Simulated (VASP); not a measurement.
## CaH$_{2}$O$_{2}$ in VASP 6.6.1, single-point calculation

INCAR

```
METAGGA = M06L
NELM = 55
LREAL = .FALSE.
NSW = 0
IBRION = -1
SIGMA = 0.02
EDIFF = 1E-7
NBANDS = 20
ISYM = 0
ENCUT = 520
LASPH = .TRUE.
ISMEAR = -1
LCHARG = .FALSE.
LWAVE = .FALSE.
PREC = Accurate
ISIF = 2
```

KPOINTS

```
KPOINTS created by Atomic Simulation Environment
0
Gamma
4 4 4
0 0 0
```

POSCAR

```
Ca H  O
 1.0000000000000000
     3.5676648940273217    0.0000000000287143   -0.0000000000000000
    -1.7838324470385281    3.0896884304032204   -0.0000000000000000
     0.0000000000000000   -0.0000000000000000    4.7628982078559465
 Ca  H   O
   1   2   2
Cartesian
 -0.0000000000000000  0.0000000000000000 -0.0000000000000000
 -0.0000000000165782  2.0597922869450516  2.6551705430705166
  1.7838324470053710  1.0298961434868830  2.1077276647854295
 -0.0000000000165782  2.0597922869450516  3.6187127896045701
  1.7838324470053710  1.0298961434868830  1.1441854182513758
```

The recommended PBE PAW datasets give the neutral cell 24 valence electrons.

Command

```
mpirun -np 1 vasp_std
```

OSZICAR

```
N       E                     dE             d eps       ncg     rms          rms(c)
DAV:   1    -0.433960306662E+14   -0.43396E+14   -0.36271E+14  2268   0.349E+12
DAV:   2    -0.630198160325E+14   -0.19624E+14   -0.18817E+14  2416   0.111E+13
DAV:   3    -0.666993514096E+14   -0.36795E+13   -0.33962E+13  2880   0.449E+12
DAV:   4    -0.674631870981E+14   -0.76384E+12   -0.70711E+12  2880   0.189E+12
DAV:   5    -0.676352554955E+14   -0.17207E+12   -0.14595E+12  2816   0.940E+11    0.117E+02
DAV:   6     0.338647876205E+03    0.67635E+14   -0.94459E+04  2880   0.992E+02    0.143E+02
DAV:   7    -0.457145144243E+05   -0.46053E+05   -0.44437E+05  2880   0.931E+02    0.188E+02
DAV:   8    -0.151087623224E+04    0.44204E+05   -0.68057E+04  2856   0.152E+03    0.914E+01
DAV:   9    -0.226143349671E+04   -0.75056E+03   -0.31107E+04  2816   0.847E+02    0.107E+02
DAV:  10    -0.255146797632E+05   -0.23253E+05   -0.26725E+05  2880   0.119E+03    0.200E+02
...
DAV:  47     0.520460262918E+01    0.17804E+03   -0.51633E+03  1684   0.595E+02    0.154E+01
DAV:  48    -0.339706295826E+02   -0.39175E+02   -0.12165E+03  1604   0.277E+02    0.148E+01
DAV:  49    -0.860352305959E+04   -0.85696E+04   -0.82840E+04  2856   0.984E+01    0.182E+02
DAV:  50    -0.989502285949E+03    0.76140E+04   -0.49433E+04  2120   0.158E+03    0.761E+01
DAV:  51    -0.262148553564E+04   -0.16320E+04   -0.32329E+04  2688   0.549E+02    0.119E+02
DAV:  52    -0.134217221745E+03    0.24873E+04   -0.18638E+04  1592   0.958E+02    0.525E+01
DAV:  53    -0.356563910816E+04   -0.34314E+04   -0.34014E+04  2800   0.498E+02    0.948E+01
DAV:  54     0.489929170205E+02    0.36146E+04   -0.13989E+04  1456   0.986E+02    0.171E+01
DAV:  55    -0.311729047985E+02   -0.80166E+02   -0.83465E+02  1660   0.180E+02
   1 F= -.31172905E+02 E0= -.31172905E+02  d E =-.289982E-13
```

Standard output (part)

```
POSCAR found type information on POSCAR CaH O
 POSCAR found :  3 types and       5 ions
 LDA part: xc-table for (None), standard interpolation
 POSCAR, INCAR and KPOINTS ok, starting setup
 WAVECAR not read
 entering main loop
 the old and the new charge density differ
    0.117E+02
 the old and the new charge density differ
    0.143E+02
|     The electronic self-consistency was not achieved in the given           |
|     number of steps (NELM). The forces and other quantities evaluated       |
|     might not be reliable so examine the results carefully. If you find     |
|     spurious results, we suggest increasing NELM, if you were close to      |
|     convergence or switching to a different ALGO or adjusting the           |
|     density mixing parameters otherwise.                                    |
```

It didn't converge.

The run took about 7.7 min on one core of a shared host (Intel Xeon Platinum 8488C) and held 0.2 GiB at most.
